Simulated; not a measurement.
Take a crystal in which Al has been replaced by In on all its sites, with the cell rescaled by a rough guess (in some cases also distorted within its space group) and nothing relaxed:

```
In Ga N
1.0
     3.40439    0.00000    0.00000
     0.00000    3.40439    0.00000
     0.00000    0.00000    4.79499
In Ga N
1 1 2
Direct
  0.50000 0.50000 0.50000
  0.00000 0.00000 0.00000
  0.50000 0.00000 0.73826
  0.00000 0.50000 0.26174
```

All numbers below come from an electronic-structure code, DFT PBE, scalar-relativistic, plane waves, PAW.

Cutoff 420 eV; k points 10×10×8 on the computed 4-atom cell (Γ-centred); Gaussian smearing, width 0.01 eV; no spin polarisation.

(1) Will this cell want to expand or contract, and how hard?

(2) Is it a metal on this mesh?

(3) What is its energy against the elements in their standard states?

## Answers

(1) The pressure is 4.7 GPa (positive in compression), so the cell would expand.

(2) No: the gap is 0.18 eV, the least direct gap 0.18 eV.

(3) +0.068 eV/atom at this unrelaxed geometry, with the elements in the same functional.

Timing: 4 timed runs behind this took 4 to 31 s of wall time each, on one thread (processor not recorded). Among them: PBE single point, 12 s. The program was a development build.
